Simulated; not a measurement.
Crystal: MnSe.

```xyz
2
Lattice="0.0000 2.7343 2.7343 2.7343 0.0000 2.7343 2.7343 2.7343 0.0000" Properties=species:S:1:pos:R:3 pbc="T T T"
Se    2.7343    2.7343    2.7343
Mn    0.0000    0.0000    0.0000
```

The cell is a database's computed one.

* Program: an electronic-structure code
* Task: relaxation of cell and atoms
* Functional: PBE
* Dispersion: D4
* Potentials or basis: built-in PAW
* Cutoff: 420 eV (not typed: the program's choice for these potentials)
* k mesh: 8 × 8 × 8
* Occupations: fermi-dirac, width 0.05 eV
* Spin: collinear spin, ferromagnetic start
* Starting moments: [0.0, 4.0] μB

At the start: volume 20.44 Å³/atom.

How do energy, volume and symmetry change on relaxing?

It ends after 4 steps and the volume is 18.62 Å³/atom (-8.9 %); space group Fm-3m (No. 225, to 0.05 Å); moment 4.59 μB per cell.

Step by step:
```tsv
step	energy change (eV)	largest force (eV/Å)	volume (Å³)
1	0.0000	0.0000	40.89
2	-0.0668	0.0000	36.59
3	-0.0687	0.0000	37.24
4	-0.0677	0.0000	37.24
```

Final structure:
```cif
data_structure
_symmetry_space_group_name_H-M 'P 1'
_symmetry_Int_Tables_number 1
_cell_length_a 3.7482
_cell_length_b 3.7482
_cell_length_c 3.7482
_cell_angle_alpha 60.000
_cell_angle_beta 60.000
_cell_angle_gamma 60.000
_cell_volume 37.24
loop_
_atom_site_label
_atom_site_type_symbol
_atom_site_fract_x
_atom_site_fract_y
_atom_site_fract_z
_atom_site_occupancy
Se1 Se 0.50000 0.50000 0.50000 1
Mn1 Mn 0.00000 0.00000 0.00000 1
```

Caveat: the plane-wave basis is chosen anew once the cell has moved, so the energies of steps on either side of that aren't comparable; a cell with one magnetic atom can't hold antiferromagnetic order, which such compounds often take.

Cost: the PBE+D4 cell relaxation behind this (2 atoms in its input) took 8.1 s of wall time on 2 threads of Arm Neoverse V1, with a peak memory of 0.36 GiB. Launch command: `dft run input.yaml --threads 2 --pin off --max-ram 5632MiB --backend cpu --events-out ev --progress --plain --runs-dir out`. The host was shared, and the program was a development build.
